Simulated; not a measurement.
Runs of the program on RuN. It takes space group F-43m (No. 216, cubic). Conventional cell: a = 4.564 Å, b = 4.564 Å, c = 4.564 Å, α = 90.00°, β = 90.00°, γ = 90.00°. Ru (site symmetry -43m) has 4 N at 1.98 Å as nearest neighbours. N (site symmetry -43m) has 4 Ru at 1.98 Å as nearest neighbours. The cell comes from a database or a generator and needn't be the stable form of this composition.

```csv
task,level,cell,cutoff (eV),points for each segment of the path,gap on the mesh (eV),pressure (GPa)
single point,r2SCANh,as given,500,-,none,(a)
relaxation of cell and atoms,HSEsol,relaxed,420,-,none,0.0
single point,r2SCAN50,as given,500,-,none,-19.6
band structure,HSEsol,as given,420,4,none,-17.6
single point,r2SCAN0,as given,500,-,none,-14.0
```

Alike in all rows: potentials or basis built-in PAW; no spin polarisation; k mesh 5 × 5 × 5; smearing fermi-dirac 0.05 eV; the mesh is coarse, so values aren't converged.

Problem. Estimate the missing entries.

Solution. (a) -9.8.

Caveats: all runs use coarse meshes; the PAW data sets come from PBE, with cores solved anew for the run's functional, which leaves a small shift of forces and pressure; the thresholds are loose for stress (some runs); so large a pressure means that the cell lies far from this level's equilibrium, or that cutoff or potentials fall short (some runs); the plane-wave basis is chosen anew once the cell has moved, so the energies of steps on either side of that aren't comparable (some runs).

A k mesh can miss the band edges, and the runs leave out spin-orbit coupling on Ru.

A gap of «none» marks a metal or a gap under the smearing width.

Wall times with 2 atoms in the input: r2SCAN50 single point, 34 s; r2SCAN0 single point, 50 s; r2SCANh single point, 56 s; HSEsol band structure, 99 s; HSEsol cell relaxation, 2.8 min. They ran on one NVIDIA H100 GPU, with 2 threads of AMD EPYC 7R13 (Zen 3). This isn't a like-for-like benchmark. The hosts were shared, and the program was a development build.
